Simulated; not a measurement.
The system is CuCl2.

```
Cu Cl
1.0
     4.52065    0.00000    0.00000
     0.00000    4.52065    0.00000
     0.00000    0.00000    4.31771
Cu Cl
1 2
Direct
  0.00000 0.00000 0.00000
  0.00000 0.50000 0.00000
  0.50000 0.00000 0.00000
```

Measurements of this composition are mostly on another form, of space group No. 12.

| Property | Result |
| --- | --- |
| Program | unnamed code |
| Task | single point |
| Functional | PBEsol |
| Potentials or basis | all-electron LAPW, scalar-relativistic |
| Cutoff | 308 eV (chosen from the basis error) |
| Basis error allowed | 0.001 eV/atom |
| k mesh | 6 × 6 × 6 |
| Occupations | fermi-dirac, width 0.05 eV |
| Spin | no spin polarisation |

On this cell: pressure -1.6 GPa; largest force under 0.003 eV/Å; band gap on the k mesh none (metal or under the smearing width).

The same run follows on a disturbed copy (atoms moved at random, drawn with an rms of 0.05 Å):

```
Cu Cl
1.0
     4.52065    0.00000    0.00000
     0.00000    4.52065    0.00000
     0.00000    0.00000    4.31771
Cu Cl
1 2
Cartesian
  -0.0399 0.0011 0.0457
  0.0392 2.2606 0.0001
  2.2938 0.0344 0.0035
```

Question: What changes?

Answer: The energy (extrapolated to zero smearing) moves by +5.1 meV/atom; pressure -1.5 GPa; largest force 0.527 eV/Å; band gap on the k mesh none (metal or under the smearing width).

Forces in eV/Å, atoms in the order of the input:
```
Cu   0.450 -0.043  0.020
Cl   0.077  0.058 -0.010
Cl  -0.527 -0.015 -0.010
```

Stress tensor (GPa, compression positive):
```
-1.92 -0.02  0.03
-0.02 -2.55  0.00
 0.03  0.00  0.06
```

Caveats: an odd number of electrons without spin polarisation forces a metal; a magnetic or distorted state may lie lower; the run has no spin polarisation; semilocal functionals often make such compounds metallic where correlation or magnetic order opens a gap, which also shifts bond lengths; this functional lacks dispersion, which binds the layers, so the pressure and a relaxed spacing across them are unreliable (some runs).

Time and hardware: of two timed runs behind this (PBEsol single point; inputs of 3 atoms), the shorter took 18 s of wall time and the longer 99 s, on 2 threads of Arm Neoverse V2. Launch command: `dft run input.yaml --threads 2 --pin off --max-ram 8192MiB --backend cpu --events-out ev --progress --plain --runs-dir out`. The hosts were shared, and the program was a development build.
